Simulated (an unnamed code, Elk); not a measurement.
**AlN: density and ELF between two neighbours**

```
Al N
1.0
     0.00000    1.97800    1.97800
     1.97800    0.00000    1.97800
     1.97800    1.97800    0.00000
Al N
1 1
Direct
  0.00000 0.00000 0.00000
  0.50000 0.50000 0.50000
```

Atom numbers follow the list: Al1, N2.

Conventional cell: a = 3.956 Å, b = 3.956 Å, c = 3.956 Å, α = 90.00°, β = 90.00°, γ = 90.00°. Around Al (atom 1) lie 6 N at 1.98 Å. Around N (atom 2) lie 6 Al at 1.98 Å.

The geometry is COD entry 1523095, unchecked; take it as a test cell.

Method: DFT, PBE, all-electron APW+lo, Dirac cores, scalar-relativistic bands (Elk 11.2.3 with local patches).

The runs use a Γ-centred 10×10×10 k mesh, Fermi–Dirac smearing of 0.0272 eV, R·Kmax = 8 on the mean sphere radius, lmax = 10, no spin polarisation; Elk's stock basis has no local orbital for empty d or f shells, so empty levels can lie too high; the unnamed code's LAPW agrees with Elk's plain run of this crystal within 0.15 eV in the gap (where the two part, Elk's levels and gaps are left out).

The line runs from the nucleus of N2 to its nearest neighbour, Al1 or a periodic image of it, 1.978 Å away.

Sphere radii: Al 1.88, N 1.54 bohr.

The ELF can kink where the line crosses a sphere's surface.

Rows next to the minimum are withheld:

```csv
x (Å),density (e/Å³),ELF
0.067,240,1.00
0.134,45.5,0.91
0.201,11.4,0.20
0.268,5.17,0.10
0.335,3.8,0.28
0.402,3.16,0.57
0.469,2.62,0.74
0.536,2.14,0.81
0.603,1.73,0.83
0.671,1.39,0.85
0.738,1.13,0.85
0.805,0.929,0.84
0.872,0.776,0.81
1.475,2.4,0.53
1.542,4.78,0.75
1.609,9.6,0.84
1.676,18.8,0.87
1.743,34.7,0.82
1.810,57.4,0.53
1.877,131,0.23
```

(1) Where is the density lowest on the line, and how low?

## Answers

(1) 0.43 e/Å³, about 1.17 Å from N2, where the ELF is 0.09.

Wall times with 2 atoms in the input: unnamed code, 7.7 s, on one thread of Arm Neoverse V2 (where recorded). Some hosts were shared, so the times are rough. The unnamed code was a development build.
